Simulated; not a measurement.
# GeS2: field gradients as cell or settings change

Aim: follow the field gradients at the nuclei of GeS2 through further changes. The cell is an entry of the Crystallography Open Database (COD). Planned: ions relaxed at fixed cell; functional r2SCAN at the relaxed positions; a check of ecutwfc with xc; a check of xc.

Method: DFT, PBE, plane-wave PAW, default files, scalar-relativistic, frozen cores, as far as a step names no other.

## 1. The starting structure

It takes space group Fdd2 (No. 43, orthorhombic). The conventional cell has a = 11.660 Å, b = 22.340 Å, c = 6.860 Å, α = 90.00°, β = 90.00°, γ = 90.00°. Ge (site symmetry 2) is surrounded by 4 S at 2.19 to 2.20 Å. Ge (site symmetry 1) has 4 S at 2.07 to 2.24 Å as nearest neighbours. S (site symmetry 1) has 2 Ge at 2.18 to 2.20 Å as nearest neighbours. S (site symmetry 1) has 2 Ge at 2.19 to 2.24 Å as nearest neighbours. S (site symmetry 1) has 2 Ge at 2.07 to 2.21 Å as nearest neighbours.

Coordinates:

```cif
data_structure
_symmetry_space_group_name_H-M 'P 1'
_symmetry_Int_Tables_number 1
_cell_length_a 11.6848
_cell_length_b 6.7642
_cell_length_c 12.5999
_cell_angle_alpha 66.497
_cell_angle_beta 32.064
_cell_angle_gamma 81.440
_cell_volume 446.73
loop_
_atom_site_label
_atom_site_type_symbol
_atom_site_fract_x
_atom_site_fract_y
_atom_site_fract_z
_atom_site_occupancy
Ge1 Ge 0.00000 0.00000 0.00000 1
Ge2 Ge 0.25000 0.25000 0.25000 1
Ge3 Ge 0.01400 0.98600 0.26400 1
Ge4 Ge 0.98600 0.01400 0.73600 1
Ge5 Ge 0.51400 0.98600 0.26400 1
Ge6 Ge 0.98600 0.51400 0.23600 1
S1 S 0.24100 0.12500 0.91900 1
S2 S 0.12500 0.24100 0.71500 1
S3 S 0.53500 0.33100 0.12500 1
S4 S 0.33100 0.53500 0.00900 1
S5 S 0.65100 0.98300 0.32100 1
S6 S 0.98300 0.65100 0.04500 1
S7 S 0.20500 0.92900 0.26700 1
S8 S 0.92900 0.20500 0.59900 1
S9 S 0.78500 0.65900 0.46500 1
S10 S 0.65900 0.78500 0.09100 1
S11 S 0.15900 0.78500 0.59100 1
S12 S 0.78500 0.15900 0.46500 1
```

The earlier run gave: gap on the mesh 2.29 eV, largest force 3.207 eV/Å, pressure 7.9 GPa.

Like atoms gathered into sites:

| site | atoms | first shell | V_zz (10²¹ V/m²) | η | C_Q (MHz) |
| --- | --- | --- | --- | --- | --- |
| Ge1 | 1, 2 | 4 S at 2.19–2.20 Å | -1.87 | 0.04 | 8.87 (⁷³Ge) |
| Ge3 | 3, 4, 5, 6 | 4 S at 2.07–2.24 Å | -4.09 | 0.86 | 19.4 (⁷³Ge) |
| S7 | 7, 8, 9, 10 | 2 Ge at 2.18–2.20 Å, angle 103° | -17.15 | 0.73 | 28.8 (³³S) |
| S11 | 11, 12, 13, 14 | 2 Ge at 2.19–2.24 Å, angle 98° | -18.66 | 0.50 | 31.3 (³³S) |
| S15 | 15, 16, 17, 18 | 2 Ge at 2.07–2.21 Å, angle 107° | -15.89 | 0.84 | 26.7 (³³S) |

V_zz is the principal component of the electric field gradient with the largest magnitude, η = (V_xx − V_yy)/V_zz and C_Q = eQV_zz/h. Nuclear quadrupole moments: year-2017 set (Pyykkö).

## 2. Ions relaxed at fixed cell

Input file input.yaml:

```yaml
crystal:
  lattice:
    - [0.0, 11.17, 3.43]
    - [5.83, 0.0, 3.43]
    - [5.83, 11.17, 0.0]
  atoms:
    - { symbol: Ge, position: [0.0, 0.0, 0.0] }
    - { symbol: Ge, position: [0.25, 0.25, 0.25] }
    - { symbol: Ge, position: [0.014, 0.986, 0.264] }
    - { symbol: Ge, position: [0.986, 0.014, 0.736] }
    - { symbol: Ge, position: [0.514, 0.986, 0.264] }
    - { symbol: Ge, position: [0.986, 0.514, 0.236] }
    - { symbol: S, position: [0.241, 0.125, 0.919] }
    - { symbol: S, position: [0.125, 0.241, 0.715] }
    - { symbol: S, position: [0.535, 0.331, 0.125] }
    - { symbol: S, position: [0.331, 0.535, 0.009] }
    - { symbol: S, position: [0.651, 0.983, 0.321] }
    - { symbol: S, position: [0.983, 0.651, 0.045] }
    - { symbol: S, position: [0.205, 0.929, 0.267] }
    - { symbol: S, position: [0.929, 0.205, 0.599] }
    - { symbol: S, position: [0.785, 0.659, 0.465] }
    - { symbol: S, position: [0.659, 0.785, 0.091] }
    - { symbol: S, position: [0.159, 0.785, 0.591] }
    - { symbol: S, position: [0.785, 0.159, 0.465] }
kpoints:
  mp_grid: { grid: [6, 6, 6] }
scf:
  occupations: { method: fermi_dirac, width: 0.02 }
hamiltonian:
  xc: pbe
  pseudopotentials: { kind: paw, frozen_core: stored }
output:
  forces: true
  stress: true
  populations: true
  efg: { quadrupole_moments_barn: { Ge: -0.196, S: -0.0694 } }
relax:
  f_tol: 0.02
  max_steps: 60
```

On the command line:

```
dft run input.yaml --threads 4 --pin off --max-ram 8192MiB --backend cpu --events-out ev --progress --plain --runs-dir out
```

The log of the run:

```text
Warning: output.stress: scf.convergence.dr2_threshold = 1e-7 eV (the SCF's general default) is looser than the 1.8e-9 eV advised for a printed stress (1e-10 eV for each atom of the cell: 18). What an SCF threshold leaves in a stress goes as its square root, and in the free energy as the threshold itself, and one threshold admits the most on a small cell: of the crystals measured, under no hybrid functional and no lock of the moments, on runs that ended without the residual-converged pass, on stresses that held no estimate of that error, the worst erred by over 100 MPa in a component at 1e-7 eV an atom and by under 5 at 1e-10. Every solve of this run answers to scf.convergence.dr2_threshold, and the tensor of one is reported: a single SCF on the reported geometry and on this run's grids (its basis.xc_grid and basis.ecutrho_ratio typed), with scf.convergence.dr2_threshold at 1.8e-9 eV or tighter, prints it and tightens no other solve. Else set scf.convergence.dr2_threshold to 1.8e-9 eV or tighter. The threshold is an SCF's pass mark: one that does not reach it within its budget of iterations ends unconverged, or closes short of it on a stop that the run arms, and scf.convergence.dr2_threshold's page says what that costs each kind of run
Warning: RAYON_NUM_THREADS=4 ignored (pool sized by the plan → 4); use --threads N
Engine: dft, x86_64-unknown-linux-gnu
Pseudopotentials: kind: paw
Pseudopotential: Ge, paw, valence charge 14, recommended cutoff 420 eV (normal), Ge.paw
Pseudopotential: S, paw, valence charge 6, recommended cutoff 420 eV (normal), S.paw
Functional definition: PBE
  parameter kappa = 0.804
  parameter beta = 0.06672455060314922
  exchange = pbe_x(kappa = kappa, mu = beta*pi^2/3)
  correlation = pbe_c(beta = beta)
Crystal: 18 atoms, lattice volume = 446.731 Å³
Basis set: ecut = 420 eV, 8733 PW (Γ), exchange–correlation on 160×96×180 points (8 copies of the dense FFT grid, shifted against one another)
Bands: 96, of which v1, the nominal top of the filled ones, is band 78 counted from 1 (77 counted from 0)
Symmetry: 4 space group operations
Space group: Fdd2 (ITA 43), of the structure as read, at distance tolerance 7.6e-5 Å
k-points: 46 of 216 (time reversal used)
Non-local potential: Ge, projectors of the file, l = 0: 2, l = 1: 2, l = 2: 3, l = 3: 1
Non-local potential: S, projectors of the file, l = 0: 2, l = 1: 2, l = 2: 2
PAW form: soft (Blöchl's): semilocal exchange-correlation on the pseudo side does not see the compensation charge
PAW one-centre angular grid: Ge, 590 points (default); XC on 64 Gauss nodes
PAW one-centre angular grid: S, 110 points (default); XC on 64 Gauss nodes
Initial density: superposition of atomic densities (neutral atoms: chi_scale 0, normalization atom), corrected by the library's trained network
Initial wavefunctions: pseudopotential atomic-orbital guess
Functional: x = pbe(κ = 0.804, μ = 0.2195149727645171), c = pbe(β = 0.06672455060314922)
SCF iter   1: F=—  HF=-36598.361343 eV  |F-HF|=—  |Δ(HF+E_count)|=         —  Δρ=1.65e-3  dr2=1.27e-2  ethr=1.77e-3  ⟨swp⟩=6.0  Hψ=17525  notcnv=0  defer=55
preconditioner: auto → Resta (q_TF=auto, 2.289 Å⁻¹)  ε∞=4.0  [insulator: Δε(μ)=2.291 eV  Ē_g=9.971 eV  σ=0.020 eV  W_gap=1.00  n_scr=98 (ndim 8)  ℏωp=17.2 eV  f_vac=0.142  D(μ)=0.00/eV (n_scr^D=0)  ε∞_Penn≈4.0]
SCF iter   2: F=—  HF=-36598.346066 eV  |F-HF|=—  |Δ(HF+E_count)|=   1.53e-2  Δρ=9.13e-4  dr2=2.70e-3  ethr=8.12e-6  ⟨swp⟩=2.0  Hψ=8953  notcnv=0  defer=551
SCF iter   3: F=—  HF=-36598.346770 eV  |F-HF|=—  |Δ(HF+E_count)|=   7.04e-4  Δρ=3.08e-4  dr2=3.76e-4  ethr=1.73e-6  ⟨swp⟩=2.0  Hψ=7445  notcnv=0  defer=551
SCF iter   4: F=—  HF=-36598.346884 eV  |F-HF|=—  |Δ(HF+E_count)|=   1.14e-4  Δρ=1.15e-4  dr2=6.22e-5  ethr=2.41e-7  ⟨swp⟩=2.0  Hψ=7443  notcnv=0  defer=551
iter 5 did not close the SCF: its close was put off for the readings that it lacked (scf_convergence_deferred on its scf_iter line)
SCF iter   5: F=-36598.346935 eV  HF=-36598.346930 eV  |F-HF|=4.62e-6  |Δ(HF+E_count)|=   4.66e-5  Δρ=3.44e-5  dr2=9.46e-6  ethr=3.98e-8  ⟨swp⟩=2.0  Hψ=7447  notcnv=0  defer=551
SCF iter   6: F=-36598.346938 eV  HF=-36598.346936 eV  |F-HF|=1.37e-6  |Δ(HF+E_count)|=   6.22e-6  Δρ=1.34e-5  dr2=1.21e-6  ethr=6.06e-9  ⟨swp⟩=2.0  Hψ=13474  notcnv=0
SCF 1 converged in 6 iterations: F = -36598.346938 eV  dr2 = 1.21e-6
relax step   1: F+E_penalty+E_count = -36598.34693772 eV  Δ(F+E_penalty+E_count) = +0.000e0 eV  max|allowed force component| = 3.197e0 eV/Å  Δτ_max = 0.0000 Å  (6 SCF iters, dr2 threshold 1.00e-5 eV, accepted)
[... 11 lines left out ...]
relax step   2: F+E_penalty+E_count = -36599.97904961 eV  Δ(F+E_penalty+E_count) = -1.632e0 eV  max|allowed force component| = 4.308e-1 eV/Å  Δτ_max = 0.1947 Å  (6 SCF iters, dr2 threshold 1.00e-4 eV, accepted)
[... 8 lines left out ...]
relax step   3: F+E_penalty+E_count = -36600.23552066 eV  Δ(F+E_penalty+E_count) = -2.565e-1 eV  max|allowed force component| = 1.148e-1 eV/Å  Δτ_max = 0.2000 Å  (6 SCF iters, dr2 threshold 1.16e-5 eV, accepted)
[... 9 lines left out ...]
relax step   4: F+E_penalty+E_count = -36600.24747000 eV  Δ(F+E_penalty+E_count) = -1.195e-2 eV  max|allowed force component| = 1.035e-1 eV/Å  Δτ_max = 0.0827 Å  (7 SCF iters, dr2 threshold 8.24e-7 eV, accepted)
[... 8 lines left out ...]
relax step   5: F+E_penalty+E_count = -36600.26028426 eV  Δ(F+E_penalty+E_count) = -1.281e-2 eV  max|allowed force component| = 2.268e-2 eV/Å  Δτ_max = 0.0474 Å  (6 SCF iters, dr2 threshold 7.62e-7 eV, accepted)
[... 8 lines left out ...]
relax step   6: F+E_penalty+E_count = -36600.26096548 eV  Δ(F+E_penalty+E_count) = -6.812e-4 eV  max|allowed force component| = 3.389e-3 eV/Å  Δτ_max = 0.0078 Å  (6 SCF iters, accepted)
NSCF: frozen V_eff on 46 k-points
the band table was solved once a step of the walk had ended and its energy, with any forces and stress, was formed, with the checks that follow a solve (21914 applications of the Hamiltonian). They found nothing against the state; the energy, forces and stress were not computed again (output.eigenvalues in the input reference)
SCF converged after 6 iterations
Free energy (F): -36600.260965 eV
Harris-Foulkes:  -36600.260965 eV  (|F-HF|=9.75e-10)
Internal energy: -36600.260965 eV  (E = F + TS)
E sigma→0 (E₀):  -36600.260965 eV
Fermi energy:    4.885836 eV
--- Per-component energies (eV) ---
  E_band       = -1386.047312
  E_kinetic    = 1941.399017
  E_local      = -21182.409579  (includes V_loc(G=0)·N_el)
  E_nonlocal   = 2870.603395
  E_hartree    = 9185.153455
  E_xc         = -1612.047142
  E_vxc        = -1427.978957  (∫ρ·V_xc dr)
  E_paw        = -19335.822299  (= ΣΔE_a)
  E_vpaw       = -1957.964611  (= ΣTr[D̂ρ^β])
  E_aug_tail   = 0.001706  (compensation charges beyond the density's cutoff)
  E_ewald      = -8467.139519
  E_smearing   = -0.000000  (= −TS)
  E_closure    = 0.000000  (closes the sum)
  Σ components = -36600.260965   (vs F -36600.260965, Δ=0.00e0)
--- Forces (eV/Å), atoms counted from 1 ---
  atom   1  Ge    -0.00000000     0.00000000     0.00081830
  atom   2  Ge     0.00000000     0.00000000     0.00081830
  atom   3  Ge    -0.00131700     0.00338879     0.00296108
  atom   4  Ge     0.00131700    -0.00338879     0.00296108
  atom   5  Ge     0.00131700     0.00338879     0.00296108
  atom   6  Ge    -0.00131700    -0.00338879     0.00296108
  atom   7  S      0.00145625    -0.00016833    -0.00322503
  atom   8  S     -0.00145625     0.00016833    -0.00322503
  atom   9  S     -0.00145625    -0.00016833    -0.00322503
  atom  10  S      0.00145625     0.00016833    -0.00322503
  atom  11  S      0.00032494    -0.00271198    -0.00041568
  atom  12  S     -0.00032494     0.00271198    -0.00041568
  atom  13  S     -0.00032494    -0.00271198    -0.00041568
  atom  14  S      0.00032494     0.00271198    -0.00041568
  atom  15  S      0.00081930     0.00012190     0.00026121
  atom  16  S     -0.00081930    -0.00012190     0.00026121
  atom  17  S     -0.00081930     0.00012190     0.00026121
  atom  18  S      0.00081930    -0.00012190     0.00026121
  max |Σ_I F_I| component: 3.71e-5 eV/Å
--- Stress (GPa, compression-positive) ---
        2.344906       0.000000       0.000000
        0.000000       2.407569       0.000000
        0.000000       0.000000       1.862792
  P = ⅓ Tr σ = 2.2051 GPa (22.051 kbar)
--- PAW observables at the nuclei: V_zz in 10²¹ V/m², potentials from the cell's mean, atoms counted from 1 ---
  atom   1  Ge V_zz =    -2.050804   η = 0.0619   by run symmetry: allowed   C_q = +9.7193 MHz
            electrostatic potential = -4316.449270 V   contact ρ = none
  atom   2  Ge V_zz =    -2.050804   η = 0.0619   by run symmetry: allowed   C_q = +9.7193 MHz
            electrostatic potential = -4316.449270 V   contact ρ = none
  atom   3  Ge V_zz =    -1.443655   η = 0.2308   by run symmetry: allowed   C_q = +6.8419 MHz
            electrostatic potential = -4316.473986 V   contact ρ = none
  atom   4  Ge V_zz =    -1.443655   η = 0.2308   by run symmetry: allowed   C_q = +6.8419 MHz
            electrostatic potential = -4316.473986 V   contact ρ = none
  atom   5  Ge V_zz =    -1.443655   η = 0.2308   by run symmetry: allowed   C_q = +6.8419 MHz
            electrostatic potential = -4316.473986 V   contact ρ = none
  atom   6  Ge V_zz =    -1.443655   η = 0.2308   by run symmetry: allowed   C_q = +6.8419 MHz
            electrostatic potential = -4316.473986 V   contact ρ = none
  atom   7  S  V_zz =   -18.604789   η = 0.4067   by run symmetry: allowed   C_q = +31.2204 MHz
            electrostatic potential = -1630.387705 V   contact ρ = none
  atom   8  S  V_zz =   -18.604789   η = 0.4067   by run symmetry: allowed   C_q = +31.2204 MHz
            electrostatic potential = -1630.387705 V   contact ρ = none
  atom   9  S  V_zz =   -18.604789   η = 0.4067   by run symmetry: allowed   C_q = +31.2204 MHz
            electrostatic potential = -1630.387705 V   contact ρ = none
  atom  10  S  V_zz =   -18.604789   η = 0.4067   by run symmetry: allowed   C_q = +31.2204 MHz
            electrostatic potential = -1630.387705 V   contact ρ = none
  atom  11  S  V_zz =   -19.866954   η = 0.4201   by run symmetry: allowed   C_q = +33.3384 MHz
            electrostatic potential = -1630.498188 V   contact ρ = none
  atom  12  S  V_zz =   -19.866954   η = 0.4201   by run symmetry: allowed   C_q = +33.3384 MHz
            electrostatic potential = -1630.498188 V   contact ρ = none
  atom  13  S  V_zz =   -19.866954   η = 0.4201   by run symmetry: allowed   C_q = +33.3384 MHz
            electrostatic potential = -1630.498188 V   contact ρ = none
  atom  14  S  V_zz =   -19.866954   η = 0.4201   by run symmetry: allowed   C_q = +33.3384 MHz
            electrostatic potential = -1630.498188 V   contact ρ = none
  atom  15  S  V_zz =   -18.931451   η = 0.3660   by run symmetry: allowed   C_q = +31.7686 MHz
            electrostatic potential = -1630.463891 V   contact ρ = none
  atom  16  S  V_zz =   -18.931451   η = 0.3660   by run symmetry: allowed   C_q = +31.7686 MHz
            electrostatic potential = -1630.463891 V   contact ρ = none
  atom  17  S  V_zz =   -18.931451   η = 0.3660   by run symmetry: allowed   C_q = +31.7686 MHz
            electrostatic potential = -1630.463891 V   contact ρ = none
  atom  18  S  V_zz =   -18.931451   η = 0.3660   by run symmetry: allowed   C_q = +31.7686 MHz
            electrostatic potential = -1630.463891 V   contact ρ = none
--- Band table (eV; the first three rows and the last of 46) ---
  k-point 0: bands = ["-20.6945", "-20.6922", "-20.6851", "-20.6848", "-20.6780", "-20.6765", "-20.6692", "-20.6677", "-20.6625", "-20.6623", "-20.6615", "-20.6586", "-20.6551", "-20.6494", "-20.6457", "-20.6393", "-20.6362", "-20.6351", "-20.6279", "-20.6273", "-20.6204", "-20.6170", "-20.6159", "-20.6145", "-20.6114", "-20.6113", "-20.6100", "-20.6086", "-20.6069", "-20.6060", "-10.5020", "-10.0204", "-9.4564", "-8.7352", "-8.7134", "-8.6195", "-8.1043", "-7.9702", "-7.9591", "-7.9234", "-7.9205", "-7.8901", "-4.4918", "-4.2480", "-4.2176", "-3.2140", "-2.7806", "-2.1989", "-1.2289", "-0.6490", "-0.6272", "0.2216", "0.2729", "0.3167", "0.4514", "0.5436", "0.5926", "0.9240", "1.1711", "1.4376", "1.5922", "1.6284", "1.7577", "1.8549", "1.9803", "2.1033", "2.1081", "2.8175", "3.0649", "3.2102", "3.2243", "3.2995", "3.4664", "3.4761", "3.4769", "3.5648", "3.6009", "3.6040", "6.0402", "6.2294", "6.4335", "6.5151", "6.6048", "6.7387", "7.8172", "7.8191", "8.1741", "8.1868", "8.5860", "8.7271", "8.7413", "8.9176", "9.0217", "9.3862", "9.4495", "9.5291"]
[... 3 lines left out ...]
--- Relaxed structure (6 steps of the walk, 6 accepted, 0 SCFs on fresh bases) ---
  F+E_penalty+E_count = -36600.26096548 eV   max|allowed force component| = 3.389e-3 eV/Å
  atoms:
    - { symbol: Ge, position: [0.005960550953426185, 0.005960550953426185, -0.005960550953426185] }
    - { symbol: Ge, position: [0.2559605509534262, 0.2559605509534262, 0.24403944904657382] }
    - { symbol: Ge, position: [0.00333229752541242, 0.9715588284940982, 0.27448035790750774] }
    - { symbol: Ge, position: [0.9715588284940981, 0.0033322975254124754, 0.7506285160729811] }
    - { symbol: Ge, position: [0.49937148392701863, 0.9755196420924921, 0.27844117150590164] }
    - { symbol: Ge, position: [0.9755196420924921, 0.49937148392701863, 0.24666770247458758] }
    - { symbol: S, position: [0.23484587151701822, 0.17807307333999636, 0.9159362296435859] }
    - { symbol: S, position: [0.17807307333999625, 0.23484587151701833, 0.6711448254993995] }
    - { symbol: S, position: [0.5788551745006006, 0.3340637703564141, 0.07192692666000378] }
    - { symbol: S, position: [0.3340637703564142, 0.5788551745006005, 0.015154128482981477] }
    - { symbol: S, position: [0.6608002625606519, 1.0239388255202428, 0.30192736463307634] }
    - { symbol: S, position: [1.0239388255202426, 0.6608002625606522, 0.013333547286028868] }
    - { symbol: S, position: [0.2366664527139712, 0.9480726353669235, 0.22606117447975704] }
    - { symbol: S, position: [0.9480726353669237, 0.23666645271397113, 0.589199737439348] }
    - { symbol: S, position: [0.752292793929796, 0.6131974961593577, 0.5040241028778417] }
    - { symbol: S, position: [0.6131974961593578, 0.7522927939297959, 0.1304856070330045] }
    - { symbol: S, position: [0.11951439296699523, 0.7459758971221584, 0.6368025038406426] }
    - { symbol: S, position: [0.7459758971221582, 0.11951439296699556, 0.497707206070204] }
--- Löwdin populations: 18 sites ---
  site symbol       q [e]
     0     Ge     13.4028
     1     Ge     13.4028
     2     Ge     13.4168
     3     Ge     13.4168
     4     Ge     13.4168
     5     Ge     13.4168
     6      S      6.2218
     7      S      6.2218
     8      S      6.2218
     9      S      6.2218
    10      S      6.2040
    11      S      6.2040
    12      S      6.2040
    13      S      6.2040
    14      S      6.1992
    15      S      6.1992
    16      S      6.1992
    17      S      6.1992
  spilling = 0.006585 (of n_electrons = 156.000000)
```

Wall time 74 s (4 threads of AMD EPYC 9R45 (Zen 5), shared host); peak memory 2.6 GiB.

Relaxation path:

```
step  energy change (eV)  largest force component (eV/Å)
   1              0.0000                           3.197
   2             -1.6321                           0.431
   3             -1.8886                           0.115
   4             -1.9005                           0.104
   5             -1.9133                           0.023
   6             -1.9140                           0.003
```

Atom 7 and its like (S) moved farthest, 0.349 Å; the mean move was 0.217 Å.

State: gap on the mesh 2.28 eV, largest force 0.005 eV/Å, pressure 2.2 GPa.

What changed since step 1 (V_zz in 10²¹ V/m²):

```csv
site,atoms,"V_zz, step 1","V_zz, step 2","η, step 1","η, step 2"
Ge1,"1, 2",-1.87,-2.05,0.04,0.06
Ge3,"3, 4, 5, …",-4.09,-1.44,0.86,0.23
S7,"7, 8, 9, …",-17.15,-18.60,0.73,0.41
S11,"11, 12, 13, …",-18.66,-19.87,0.50,0.42
S15,"15, 16, 17, …",-15.89,-18.93,0.84,0.37
```

The printed gradients, by site:

| site | atoms | first shell | V_zz (10²¹ V/m²) | η | C_Q (MHz) |
| --- | --- | --- | --- | --- | --- |
| Ge1 | 1, 2 | 4 S at 2.24–2.25 Å | -2.05 | 0.06 | 9.72 (⁷³Ge) |
| Ge3 | 3, 4, 5, 6 | 4 S at 2.23–2.25 Å | -1.44 | 0.23 | 6.84 (⁷³Ge) |
| S7 | 7, 8, 9, 10 | 2 Ge at 2.24–2.25 Å, angle 99° | -18.60 | 0.41 | 31.2 (³³S) |
| S11 | 11, 12, 13, 14 | 2 Ge at 2.23–2.25 Å, angle 100° | -19.87 | 0.42 | 33.3 (³³S) |
| S15 | 15, 16, 17, 18 | 2 Ge at 2.23 Å, angle 101° | -18.93 | 0.37 | 31.8 (³³S) |

Direction of the V_zz axis (Cartesian unit vector):

```
site  atom      x      y      z
 Ge1     1   1.00  -0.09   0.00
 Ge3     3  -0.37   0.77   0.52
  S7     7   0.90  -0.41   0.12
 S11    11   0.37  -0.35   0.86
 S15    15  -0.20   0.98  -0.03
```

The sizes of the gradients above 0.15 moved by 10 % in the median, 65 % at the site that moves most (small gradients counted from 0.15; Ge3, -4.09 to -1.44). With rigid cores the core electrons don't respond to the crystal's field.

(Part 1 of 4 ends here.)
